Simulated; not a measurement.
The system is MgO.

```
Mg O
1.0
     2.93802    0.00000    0.00000
    -1.46901    2.54440    0.00000
     0.00000    0.00000    2.67968
Mg O
1 1
Direct
  0.00000 0.00000 0.00000
  0.33333 0.66667 0.50000
```

Measurements of this composition are mostly on another form, of space group No. 225.

| Item | Value |
| --- | --- |
| Program | unnamed code |
| Task | relaxation of cell and atoms |
| Functional | r2SCAN |
| Dispersion | D4 |
| Potentials or basis | all-electron LAPW, scalar-relativistic |
| Basis error allowed | 0.001 eV/atom |
| k mesh | 10 × 10 × 10 |
| Occupations | fermi-dirac, width 0.05 eV |
| Spin | no spin polarisation |

At the start: volume 10.02 Å³/atom.

Q: How do energy, volume and symmetry change on relaxing?

A: Over 6 steps the energy falls by 8.8 meV/atom and the volume is 9.58 Å³/atom (-4.3 %); space group P-6m2 (No. 187, to 0.05 Å).

The path:
| step | energy change (eV) | largest force (eV/Å) | volume (Å³) |
| --- | --- | --- | --- |
| 1 | 0.0000 | 0.0000 | 20.03 |
| 2 | -0.0124 | 0.0000 | 19.62 |
| 3 | -0.0169 | 0.0000 | 19.11 |
| 4 | -0.0175 | 0.0000 | 19.15 |
| 5 | -0.0176 | 0.0000 | 19.17 |
| 6 | -0.0176 | 0.0000 | 19.17 |

Final structure:
```
CELL_PARAMETERS angstrom
2.89391 0.00000 0.00000
-1.44696 2.50620 0.00000
0.00000 0.00000 2.64273
ATOMIC_POSITIONS crystal
Mg 0.00000 0.00000 0.00000
O 0.33333 0.66667 0.50000
```

Run time: the r2SCAN+D4 cell relaxation behind this (2 atoms in its input) took 81 s on one thread of Arm Neoverse N1, with a peak memory of 0.32 GiB. The command was `dft run input.yaml --threads 1 --pin off --max-ram 3072MiB --backend cpu --events-out ev --progress --plain --runs-dir out`. The host was shared, and the program was a development build.
